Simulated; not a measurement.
**CuI: electron density at the nuclei under pressure**

```yaml
crystal:
  lattice:
    - [4.31000, 0.00000, 0.00000]
    - [-2.15500, 3.73257, 0.00000]
    - [0.00000, 0.00000, 7.09000]
  atoms:
    - { symbol: Cu, position: [0.33333, 0.66667, 0.00000] }
    - { symbol: Cu, position: [0.66667, 0.33333, 0.50000] }
    - { symbol: I, position: [0.33333, 0.66667, 0.38500] }
    - { symbol: I, position: [0.66667, 0.33333, 0.88500] }
```

Atom numbers follow the list: Cu1, Cu2, I3, I4.

The cell is COD entry 9008867, as deposited and not checked against the literature; nothing was relaxed.

Spin–orbit coupling is left out, though it moves levels of the heavy atoms by tenths of an eV or more.

Computed with DFT, PBE, all-electron PAW with datasets made for the crystal, scalar-relativistic.

The runs use a Γ-centred 11×11×6 k mesh, Fermi–Dirac smearing of 0.03 eV, cutoff 220 eV (chosen by the program for this cell), no spin polarisation.

The contact density is the mean electron density over the nuclear volume; its changes set Mössbauer isomer shifts. Changes below are taken from the unscaled cell, where it is 147615 e/Å³ at Cu1, 1.60373e+06 e/Å³ at I3.

The datasets are made afresh for each cell, so very small changes are uncertain. Scalar relativity leaves out the p1/2 density at heavy nuclei.

Q: Does compression raise or lower the contact density at Cu1?

A: It raises it, by 4.48 e/Å³ over the whole range.

Q: Tabulate the changes with volume.

A: 
```csv
V/V(cell),P (GPa),Δρ(0) Cu1 (e/Å³),Δρ(0) I3 (e/Å³)
0.9400,2.2,2.38,-2.98
0.9600,1.2,1.55,-1.93
0.9800,0.4,0.76,-0.95
0.9900,0.0,0.38,-0.47
1.0000,-0.4,0.00,0.00
1.0100,-0.8,-0.37,0.45
1.0200,-1.1,-0.73,0.89
1.0400,-1.7,-1.43,1.76
1.0600,-2.2,-2.10,2.58
```

Run times: 9 timed runs behind this (inputs of 4 atoms) took 28 to 79 s of wall time each (median 47 s), on one thread of various Arm Neoverse and Intel Xeon processors. Launch command: `dft run input.yaml --threads 1 --pin off --max-ram 4096MiB --backend cpu --events-out ev --progress --plain --runs-dir out`. The hosts were shared, and the program was a development build.
